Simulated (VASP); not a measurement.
Values are calculated unless marked as measured or tabulated.
# Binding of two layers: plain input against converged settings

Plain means here: program defaults, 6 A of vacuum, k spacing 0.5 1/A. The error is the difference from a run with the tightest settings of the same material. Wanted: binding curve within 0.003 eV per cell.

| Material | Functional | Binding curve: error (eV per cell) | Worst error over its tolerance |
|---|---|---|---|
| MoS₂ (sheet) | vdW-DF2 | 0.0046 | 1.5 |
| BN (sheet) | optB86b-vdW | 0.0341 | 11 |
| SnS₂ (sheet) | PBE+D3(BJ) | 0.0186 | 6.2 |
| CuCl₂ (sheet) | LDA | 0.1118 | 37 |
| P (sheet) | PBE+D4 | 0.1815 | 61 |
| ZrSe₂ (sheet) | rev-vdW-DF2 | 0.0076 | 2.5 |

6 of the 6 plain inputs miss the tolerance; the largest miss is P (sheet), at 61 times it.

Time and hardware: 6 timed runs behind this (inputs of 4 to 8 atoms) needed 21 min to 2.4 h of wall time each (median 77 min), on 4 MPI ranks of various AMD EPYC and Intel Xeon processors. The hosts were shared with other jobs, which can slow a run.
